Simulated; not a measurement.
A run of the program:

Contents of input.yaml:

```yaml
crystal:
  lattice:
    - [2.600716, -3.627861, 0.0]
    - [2.600716, 3.627861, 0.0]
    - [-0.93099, 0.0, 4.141623]
  atoms:
    - { symbol: S, position: [0.311682, 0.311682, 0.998505] }
    - { symbol: O, position: [0.783742, 0.783742, 0.436429] }
    - { symbol: C, position: [0.580387, 0.580387, 0.248345] }
kpoints:
  mp_grid: { grid: [7, 7, 7] }
  band_path:
    path:
      - [0.0, 0.0, 0.0]
      - [0.3784767642, 0.3784767642, -0.5459914049]
      - [0.4364218653, 0.4364218653, -0.4772406493]
      - [0.3205316631, 0.3205316631, 0.3852578394]
      - [0.0, 0.0, 0.5]
      - [0.5, -0.5, 0.5]
      - [0.5635781347, -0.4364218653, 0.4772406493]
    npoints: 8
scf:
  occupations: { method: fermi_dirac, width: 0.05 }
hamiltonian:
  xc: lda
  pseudopotentials: { kind: all_electron, lapw: { basis_error: 0.002 } }
output:
  forces: true
  stress: true
  eigenvalues: true
```

Potentials or basis: all-electron LAPW, scalar-relativistic.

The run is started by

```console
$ dft run input.yaml --threads 2 --pin off --max-ram 8192MiB --backend cpu --events-out ev --progress --plain --runs-dir out
```

Hardware: 2 threads of Arm Neoverse V2, with other jobs on the host.

**Question.** How long does it take, and how much memory?

**Answer.** Wall time 2.7 min on 2 threads of Arm Neoverse V2, with other jobs on the host, peak memory 4.2 GiB. Counts: scf iterations 9, plane waves 3937, k points 100, bands 18.
